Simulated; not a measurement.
# How much do the gradients of Pb3SO6 depend on the method?

Cell: a Materials Project structure (computed, not necessarily an observed phase), taken as it stands.

Space group P-1 (No. 2); a = 5.8057, b = 7.2304, c = 8.1072 Å, α = 102.67°, β = 91.01°, γ = 92.03°.

| site | Wyckoff | site symmetry | x | y | z |
| --- | --- | --- | --- | --- | --- |
| Pb1 | 2i | 1 | 0.7426 | 0.6058 | 0.4149 |
| Pb2 | 2i | 1 | 0.2517 | 0.9198 | 0.6248 |
| Pb3 | 2i | 1 | 0.2333 | 0.7749 | 0.1539 |
| S | 2i | 1 | 0.2669 | 0.2982 | 0.1419 |
| O9 | 2i | 1 | 0.0841 | 0.4409 | 0.1736 |
| O10 | 2i | 1 | 0.5071 | 0.5986 | 0.8441 |
| O11 | 2i | 1 | 0.9938 | 0.8274 | 0.3778 |
| O13 | 2i | 1 | 0.2531 | 0.1835 | 0.2751 |
| O15 | 2i | 1 | 0.4937 | 0.8187 | 0.3800 |
| O16 | 2i | 1 | 0.2328 | 0.1715 | 0.9749 |

One atom of each set is listed.

First run. All values are calculated (DFT, PBE, plane waves and PAW, scalar-relativistic, 420 eV cutoff, Γ-centred 4×3×3 k-points, Fermi–Dirac smearing 0.02 eV), not measured.

```tsv
site	V_zz (10²¹ V/m²)	η
Pb1	60.7	0.87
Pb2	-20.6	0.12
Pb3	42.7	0.99
S	-1.32	0.48
O9	12.67	0.17
O10	12.73	0.07
O11	2.50	0.13
O13	12.46	0.20
O15	2.53	0.38
O16	12.49	0.09
```

Second run. The same atoms and settings, except that the functional is r2SCAN and the cutoff is 500 eV.

**Question.** Given the first result, estimate the second.

**Answer.** 

| site | V_zz | η | change of V_zz |
| --- | --- | --- | --- |
| Pb1 | 61.6 | 0.92 | +0.81 |
| Pb2 | -22.3 | 0.11 | -1.72 |
| Pb3 | -43.6 | 0.96 | – |
| S | -1.43 | 0.50 | -0.11 |
| O9 | 13.14 | 0.15 | +0.47 |
| O10 | 13.21 | 0.06 | +0.48 |
| O11 | 2.58 | 0.15 | +0.08 |
| O13 | 13.01 | 0.18 | +0.55 |
| O15 | 2.57 | 0.41 | +0.04 |
| O16 | 12.90 | 0.08 | +0.41 |

The largest change of V_zz along a kept axis is on Pb2, from -20.6 to -22.3. In per cent, |V_zz| changes by +1 to +8 on Pb, +8 on S, +2 to +4 on O (all sites that start above 0.5, bar those whose gradient vanishes or changes sign or whose main axis turns by over 40°). On Pb3 the largest principal value lies along another axis in the second run, so the two V_zz can't be compared directly.

Spin–orbit coupling is left out, which by the program's warning shifts gradients at and beside Pb by some per cent, and by up to a factor of two.
For the first run: At this cell the principal stresses reach 5 GPa in size with PBE, which can matter for small gradients. The largest force is 0.9 eV/Å, so the atoms aren't at the calculated equilibrium and relaxing them would move these values.

Run times: of two timed runs behind this (inputs of 20 atoms), the shorter took 75 s of wall time and the longer 2.4 min, on one thread of Arm Neoverse V2. Launch command: `dft run input.yaml --threads 1 --pin off --max-ram 2560MiB --backend cpu --events-out ev --progress --plain --runs-dir out`. The hosts were shared with other jobs. The program was a development build.
